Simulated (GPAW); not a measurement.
# SnS: single point with LDA

The system is SnS.

```
CELL_PARAMETERS angstrom
4.10122 0.00000 0.00000
2.05061 3.55176 0.00000
2.05061 1.18392 3.34863
ATOMIC_POSITIONS crystal
Sn 0.50000 0.50000 0.50000
S 0.00000 0.00000 0.00000
```

Measurements of this composition are mostly on another form, of space group No. 62.

- Program: GPAW 26.7.0
- Task: single point
- Functional: LDA
- Potentials or basis: the program's PAW data sets (release 1.2.1) made for this functional
- Cutoff: 450 eV
- Basis: pw
- k mesh: 7 × 7 × 7
- Occupations: fermi-dirac, width 0.05 eV
- Spin: no spin polarisation

```
Pressure : -4.6 GPa
```

Levels at points of the mesh, in eV from the Fermi level:
```
           k point  band 8  band 9  band 10  band 11  band 12  band 13
(0.00, 0.00, 0.00)   -2.79   -2.79    -2.79     4.45     4.45     4.45
```

Run time: 7.6 s on 1 thread of Arm Neoverse V2, on a shared host, peak memory 0.14 GiB.

Caveat: the cutoff is short for stress and forces, so pressures can be off by a GPa or more; this odd mesh misses L, where the gap lies, so gap, dielectric constants and Born charges aren't listed.
